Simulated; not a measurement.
## How much do the gradients of MgSc₂S₄ depend on the method?

Cell: a computed structure from the Materials Project (it need not be an observed phase), atoms as given.

```
Mg Sc S
1.0
     0.00000    5.33536    5.33536
     5.33536    0.00000    5.33536
     5.33536    5.33536    0.00000
Mg Sc S
2 4 8
Direct
  0.00000 0.00000 0.00000
  0.25000 0.25000 0.25000
  0.62500 0.62500 0.62500
  0.62500 0.62500 0.12500
  0.62500 0.12500 0.62500
  0.12500 0.62500 0.62500
  0.85205 0.38265 0.38265
  0.86735 0.86735 0.86735
  0.39795 0.86735 0.86735
  0.38265 0.38265 0.85205
  0.38265 0.38265 0.38265
  0.86735 0.39795 0.86735
  0.86735 0.86735 0.39795
  0.38265 0.85205 0.38265
```

Atoms are numbered from 1 in the order listed; like atoms form one site, named after its first atom.

First run. The numbers come from a DFT calculation (PBE, plane waves and PAW, scalar-relativistic, 420 eV cutoff, Γ-centred 5×5×5 k-points, Fermi–Dirac smearing 0.02 eV).

| site | atom | V_zz (10²¹ V/m²) | η |
| --- | --- | --- | --- |
| Sc | 3 | 0.099 | 0.00 |
| S | 7 | 1.95 | 0.00 |

Second run. The same atoms and settings, except that the gradients are read without the response of the frozen cores to their surroundings (frozen_core: stored), which the first run includes.

Problem. What does the second run give?

Solution. 

```tsv
site	atom	V_zz	η	change of V_zz
Sc	3	0.076	0.00	-0.02
S	7	1.91	0.00	-0.04
```

The largest change of V_zz is on S, from 1.95 to 1.91. In per cent, |V_zz| changes by -2 on S (all sites that start above 0.5). Sites without a gradient aren't listed.

Time and hardware: of two timed runs behind this (inputs of 14 atoms), the shorter took 18 s of wall time and the longer 19 s, on one thread of Arm Neoverse V2. Launch command: `dft run input.yaml --threads 1 --pin off --max-ram 2560MiB --backend cpu --events-out ev --progress --plain --runs-dir out`. The hosts were shared, and the program was a development build.
